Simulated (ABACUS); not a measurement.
Runs of ABACUS 3.10.1 on HgF2. The structure is cubic, space group Fm-3m (No. 225). The conventional cell has a = 5.540 Å, b = 5.540 Å, c = 5.540 Å, α = 90.00°, β = 90.00°, γ = 90.00°. Around Hg (site symmetry m-3m) lie 8 F at 2.40 Å. F (site symmetry -43m) has 4 Hg at 2.40 Å as nearest neighbours. 

| task | level | potentials or basis | k mesh | threshold of the eigensolver | path | points for each segment of the path | symmetry key | gap on the mesh (eV) | pressure (GPa) | V0 of scaled cells (Å³/atom) | B0 (GPa) |
| --- | --- | --- | --- | --- | --- | --- | --- | --- | --- | --- | --- |
| equation of state | PBEsol | SG15 ONCV 1.2 PBE, plane waves | 6 × 6 × 6 | - | - | - | 1 | - | - | (b) | 101 |
| single point | PBEsol | SG15 ONCV 1.2 PBE, plane waves | 6 × 6 × 6 | - | - | - | 1 | 0.70 | (c) | - | - |
| equation of state | LDA | PseudoDojo NC SR 0.4.1 LDA standard, plane waves | 6 × 6 × 6 | - | - | - | 1 | - | - | 13.48 | 121 |
| single point | LDA | PseudoDojo NC SR 0.4.1 LDA standard, plane waves | 6 × 6 × 6 | - | - | - | 1 | (a) | -5.3 | - | - |

Alike in all rows: no spin polarisation; cell as given; cutoff (eV) 1143; smearing fermi-dirac 0.05 eV.

Problem. Estimate the missing entries.

Solution. (a) 0.68; (b) 14.18; (c) 0.0.

Caveats: the potentials were made for another functional, which shifts forces and pressure (some runs); spin-orbit coupling is left out, which moves the levels of the heavy elements (some runs).

A k mesh can miss the band edges, and the runs leave out spin-orbit coupling on Hg.

Wall times with 3 atoms in the input: LDA band structure, 6.5 s; PBEsol band structure, 15 s; LDA equation of state, 19 s; PBEsol equation of state, 44 s. They ran on 4 MPI ranks of Intel Xeon 6975P-C (Granite Rapids) or Intel Xeon Platinum 8259CL (Skylake/Cascade Lake). Launch command of the longest: `OMP_NUM_THREADS=1 mpirun -np 4 abacus > log`. Each time covers all that its run computed. The hosts were shared with other jobs, which can slow a run.
